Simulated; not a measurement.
## BN: moving N off its site

BN, F-43m, a = 3.610 Å. The compound has several low-lying forms, and this is one of them. The program: r2SCAN, PAW, 500 eV, Γ-centred 6×6×6 mesh on 8 atoms, Gaussian smearing 0.05 eV; no spin polarisation.

```
CELL_PARAMETERS angstrom
3.60963 0.00000 0.00000
0.00000 -3.60963 0.00000
0.00000 0.00000 -3.60963
ATOMIC_POSITIONS crystal
B 0.00000 0.00000 0.00000
B 0.50000 0.50000 0.00000
B 0.50000 0.00000 0.50000
B 0.00000 0.50000 0.50000
N 0.75000 0.75000 0.75000
N 0.25000 0.25000 0.75000
N 0.25000 0.75000 0.25000
N 0.75000 0.25000 0.25000
```

Atom 5 (N) moves by x along the unit vector (0.000, 1.000, 0.000), with its periodic images; all else is held. y is the free energy of the cell over the start, F the force along the path summed over the moved atoms. Symmetry makes y even in x.

```tsv
x (Å)	y (meV)	F (eV/Å)
-0.1000	?	?
-0.0500	45.9	1.84
0.0000	0.0	0.00
0.0125	2.9	-0.46
0.0250	11.5	-0.92
0.0375	25.8	-1.38
0.0625	71.7	-2.29
0.0750	103.2	-2.75
0.0875	140.4	-3.20
```

Q: Fit y = c2 x² + c4 x⁴ to the energies of the other rows, give the force constant, and predict energy and force of the missing row.

A: Least squares on the rows shown. y = 18370 x² − 4190.4 x⁴. The force constant is 2 c2 = 36.7 eV/Å² (for all images moving together, not for a lone atom). The force −dy/dx at the missing row is 3.66 eV/Å (computed 3.65). At x = -0.1000 the fit asked for gives 183.3 meV. The run gave 183.2 meV, so the fit is 0.1 meV too high, a small miss on the scale of the series.

Cost: 9 runs of about 0.81 core-minutes in all, on Intel Xeon 6975P-C (Granite Rapids) (shared hosts).